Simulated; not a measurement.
Input and command of a calculation (plane waves; scalar-relativistic PAW potentials unless the input names others):

```yaml
crystal:
  lattice:
    - [-3.209522032, -1.8530184092, 3.4939788749]
    - [3.209522032, -1.8530184092, 3.4939788749]
    - [0.0, 3.7060368183, 3.4939788749]
  atoms:
    - { symbol: Mg, position: [0.0, 0.0, 0.0] }
    - { symbol: Mg, position: [0.5, 0.5, 0.0] }
    - { symbol: Mg, position: [0.5, 0.0, 0.5] }
    - { symbol: Mg, position: [0.0, 0.5, 0.5] }
    - { symbol: O, position: [0.4097055565, 0.4097055565, 0.4097055565] }
    - { symbol: O, position: [0.928786, 0.928786, 0.428786] }
    - { symbol: O, position: [0.928786, 0.428786, 0.928786] }
    - { symbol: O, position: [0.428786, 0.928786, 0.928786] }
    - { symbol: O, position: [0.571214, 0.571214, 0.571214] }
    - { symbol: O, position: [0.071214, 0.071214, 0.571214] }
    - { symbol: O, position: [0.071214, 0.571214, 0.071214] }
    - { symbol: O, position: [0.571214, 0.071214, 0.071214] }
basis:
  ecutwfc: 420
kpoints:
  mp_grid: { grid: [6, 6, 6] }
hamiltonian:
  xc: scan0x
scf:
  occupations: { method: gaussian, width: 0.05 }
  max_iter: 50
output:
  forces: true
  eigenvalues: true
  stress: true
```

```bash
dft run input.yaml --threads 2 --pin off --max-ram 5120MiB --backend cpu --events-out ev --progress --plain --runs-dir out
```

Problem. Will this input run?

Solution. The program refuses it, because of an unknown functional (hamiltonian.xc: "pbesol" → "scan0x"). With the sound run's settings it is accepted.

Abridged log:
```
Error: YAML parse error: error: line 24 column 7: hamiltonian.xc: unknown variant `scan0x`, expected one of `lda`, `lda-pw`, `pw92`, `pbe`, `pbesol`, `rpbe`, `revpbe`, `blyp`, `pbe0`, `revpbe0`, `b3lyp`, `b3lyp5`, `hse06`, `wpbeh`, `hiss`, `lc_wpbe`, `cam_b3lyp`, `hf`, `r2scan`, `r2scanh`, `r2scan0`, `r2scan50`
  --> <input>:24:7
   |
22 |   mp_grid: { grid: [6, 6, 6] }
23 | hamiltonian:
24 |   xc: scan0x
   |       ^ hamiltonian.xc: unknown variant `scan0x`, expected one of `lda`, `lda-pw`, `pw92`, `pbe`, `pbesol`, `rpbe`, `revpbe`, `blyp`, `pbe0`, `revpbe0`, `b3lyp`, `b3lyp5`, `hse06`, `wpbeh`, `hiss`, `lc_wpbe`, `cam_b3lyp`, `hf`, `r2scan`, `r2scanh`, `r2scan0`, `r2scan50`
25 | scf:
26 |   occupations: { method: gaussian, width: 0.05 }
   |
```